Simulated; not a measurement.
NbAl3:

```
Nb Al
1.0
    -1.91698    1.91698    4.29245
     1.91698   -1.91698    4.29245
     1.91698    1.91698   -4.29245
Nb Al
1 3
Direct
  0.00000 0.00000 0.00000
  0.25000 0.75000 0.50000
  0.75000 0.25000 0.50000
  0.50000 0.50000 0.00000
```

The cell comes from a database or a generator and needn't be the stable form of this composition.

```yaml
Program: an electronic-structure code
Task: relaxation of cell and atoms
Functional: BLYP
Dispersion: D3(BJ)
Potentials_or_basis: built-in PAW
Cutoff: "420 eV (not typed: the program's choice for these potentials)"
k_mesh: 10 × 10 × 10
Occupations: fermi-dirac, width 0.05 eV
Spin: no spin polarisation
```

At the start: volume 15.77 Å³/atom.

Q: How do energy, volume and symmetry change on relaxing?

A: It ends after 7 steps and the volume is 15.08 Å³/atom (-4.4 %); space group I4/mmm (No. 139, to 0.05 Å).

The path:
```csv
step,energy change (eV),largest force (eV/Å),volume (Å³)
1,0.0000,0.0000,63.10
2,-0.0285,0.0000,58.60
3,-0.0513,0.0000,60.45
4,-0.0515,0.0000,60.34
5,-0.0505,0.0000,60.34
6,-0.0505,0.0000,60.32
7,-0.0505,0.0000,60.32
```

Final structure:
```
Nb Al
1.0
    -1.88779    1.88779    4.23125
     1.88779   -1.88779    4.23125
     1.88779    1.88779   -4.23125
Nb Al
1 3
Direct
  0.00000 0.00000 0.00000
  0.25000 0.75000 0.50000
  0.75000 0.25000 0.50000
  0.50000 0.50000 0.00000
```

Caveat: the plane-wave basis is chosen anew once the cell has moved, so the energies of steps on either side of that aren't comparable; pairwise dispersion overbinds metals, which lowers pressure and volume; the PAW data sets come from PBE, with cores solved anew for the run's functional, which leaves a small shift of forces and pressure.

Timing: a run of the BLYP+D3(BJ) cell relaxation behind this (4 atoms in its input) took 26 s (wall time) on one thread of Intel Xeon at 2.3 GHz, with a peak memory of 0.44 GiB. Command: `dft run input.yaml --threads 1 --pin off --max-ram 3584MiB --backend cpu --events-out ev --progress --plain --runs-dir out`. The host was shared, and the program was a development build.
